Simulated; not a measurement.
Crystal: Fe.

```
CELL_PARAMETERS angstrom
0.00000 1.82778 1.82778
1.82778 0.00000 1.82778
1.82778 1.82778 0.00000
ATOMIC_POSITIONS crystal
Fe 0.00000 0.00000 0.00000
```

This isn't the form of Fe at room conditions, which is bcc.

| Quantity | Value |
| --- | --- |
| Program | unnamed code |
| Task | single point |
| Functional | PBE |
| Potentials or basis | all-electron LAPW, scalar-relativistic |
| Cutoff | 280 eV (chosen from the basis error) |
| Basis error allowed | 0.001 eV/atom |
| k mesh | 12 × 12 × 12 |
| Occupations | fermi-dirac, width 0.05 eV |
| Spin | collinear spin, ferromagnetic start |
| Starting moments | [3.0] μB |

On this cell: pressure -2.2 GPa; net moment 2.61 μB per cell; site moments Fe +2.66 μB; band gap on the k mesh none (metal or under the smearing width).

The same run follows on a disturbed copy (cell strained at random at fixed volume):

```
Fe
1.0
     0.01495    1.85827    1.81045
     1.78450    0.03494    1.79046
     1.84725    1.90103   -0.02781
Fe
1
Direct
  0.00000 0.99210 0.98523
```

Question: What does the disturbed cell give?

Answer: The energy (extrapolated to zero smearing) moves by -3.4 meV/atom; pressure -3.3 GPa; net moment 2.56 μB per cell; site moments Fe +2.61 μB; band gap on the k mesh none (metal or under the smearing width).

Stress tensor (GPa, compression positive):
```
-4.69 -0.39  0.56
-0.39 -1.11  0.62
 0.56  0.62 -4.04
```

The energy falls, though the first cell shows no forces: that form is unstable against this distortion, unless noise or another electronic state is at work.

Of two timed runs behind this (PBE single point), the shorter took 11 s of wall time and the longer 96 s, on 2 threads of Intel Xeon 6975P-C (Granite Rapids). Launch command: `dft run input.yaml --threads 2 --pin off --max-ram 5120MiB --backend cpu --events-out ev --progress --plain --runs-dir out`. The hosts were shared, and the program was a development build.
